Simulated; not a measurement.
# Bi₂Pd (C2/m)

These are results of DFT PBE, scalar-relativistic, plane waves, PAW, not measurements.

Settings: cutoff 420 eV, Γ-centred mesh 10×10×6 on the computed 6-atom cell, Gaussian smearing of 0.10 eV; no spin polarisation.

The structure is relaxed at this level of theory with its symmetry kept. Whether it is the stable form of this composition wasn't checked.

The structure is monoclinic, space group C2/m (No. 12). The conventional cell has a = 12.919 Å, b = 4.342 Å, c = 5.760 Å, α = 90.00°, β = 103.18°, γ = 90.00°. Around Bi (site symmetry m) lie 4 Pd at 2.89 to 3.08 Å. Around Bi (site symmetry m) lie 3 Pd at 2.88 to 2.99 Å. Pd (site symmetry m) has 7 Bi at 2.88 to 3.08 Å and 2 Pd at 2.88 Å as nearest neighbours.

| Property | Result |
| --- | --- |
| Volume per atom | 26.21 Å³ |
| Formation energy from the elements' standard states (uncorrected) | -0.239 eV/atom |
| Kohn–Sham band gap | none (metal) |
| Density of states at the Fermi level | 2.15 states/eV per cell |
| Löwdin character within 0.5 eV of the Fermi level | Bi 6p 74 %, Pd 4d 17 %, unprojected 5 % |
| Bader charges (e) | Bi (2 in the cell) 0.35, Bi (2 in the cell) 0.18, Pd (2 in the cell) -0.53 |

Spin-orbit coupling is left out, which matters for the bands of heavy elements.

Cost: 1 run of about 6.4 core-minutes, on Arm Neoverse V2 (shared hosts).